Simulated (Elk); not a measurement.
Zn: Fourier components of the all-electron density

```
Zn
1.0
    -1.56904    1.56904    1.56904
     1.56904   -1.56904    1.56904
     1.56904    1.56904   -1.56904
Zn
1
Cartesian
  0.0000 0.0000 0.0000
```

The cell is the one relaxed in the Materials Project (mp-2647117), not relaxed further here; entries there can be hypothetical.

Level of theory: DFT, PBE, all-electron APW+lo, Dirac cores, scalar-relativistic bands in Elk 11.2.3 with local patches.

Sampling and basis: a Γ-centred 13×13×13 k mesh, Fermi–Dirac smearing of 0.0816 eV, R·Kmax = 8 on the mean sphere radius, lmax = 10, no spin polarisation; no run of a second program bears this one out, and levels, gaps and moments can depend on Elk's basis and start.

|F| is in electrons for the cell listed above (1 atom), for atoms at rest (no thermal factor, no anomalous dispersion); h k l refer to that cell's reciprocal vectors, one member of each set of equal d and |F|.

```json
{"h k l": "1 0 -1", "count": "12", "d (Å)": "2.2190", "sin θ/λ (1/Å)": "0.225", "F modulus (e)": "23.16"}
{"h k l": "1 -1 1", "count": "6", "d (Å)": "1.5690", "sin θ/λ (1/Å)": "0.319", "F modulus (e)": "19.94"}
{"h k l": "0 2 -1", "count": "24", "d (Å)": "1.2811", "sin θ/λ (1/Å)": "0.390", "F modulus (e)": "?"}
{"h k l": "2 -2 0", "count": "12", "d (Å)": "1.1095", "sin θ/λ (1/Å)": "0.451", "F modulus (e)": "15.88"}
{"h k l": "1 -1 -2", "count": "24", "d (Å)": "0.9923", "sin θ/λ (1/Å)": "0.504", "F modulus (e)": "?"}
{"h k l": "1 1 -3", "count": "8", "d (Å)": "0.9059", "sin θ/λ (1/Å)": "0.552", "F modulus (e)": "13.30"}
{"h k l": "1 0 2", "count": "48", "d (Å)": "0.8387", "sin θ/λ (1/Å)": "0.596", "F modulus (e)": "12.34"}
{"h k l": "2 -2 2", "count": "6", "d (Å)": "0.7845", "sin θ/λ (1/Å)": "0.637", "F modulus (e)": "11.54"}
{"h k l": "2 2 -1", "count": "24", "d (Å)": "0.7397", "sin θ/λ (1/Å)": "0.676", "F modulus (e)": "10.87"}
{"h k l": "3 0 -3", "count": "12", "d (Å)": "0.7397", "sin θ/λ (1/Å)": "0.676", "F modulus (e)": "10.86"}
{"h k l": "1 -3 -1", "count": "24", "d (Å)": "0.7017", "sin θ/λ (1/Å)": "0.713", "F modulus (e)": "?"}
{"h k l": "1 -4 1", "count": "24", "d (Å)": "0.6690", "sin θ/λ (1/Å)": "0.747", "F modulus (e)": "9.80"}
```

(1) Fill in the row 0 2 -1.

(2) Fill in the row 1 -1 -2.

(3) Fill in the row 1 -3 -1.

(4) What is F(000)?

## Answers

(1) |F| = 17.66 e.

(2) |F| = 14.46 e.

(3) |F| = 10.29 e.

(4) The number of electrons in the cell, 30.

Run time: the Elk run behind this took 15 s on one thread of Intel Xeon 6975P-C (Granite Rapids). The command was `OMP_NUM_THREADS=1 elk`. The host was shared with other jobs.
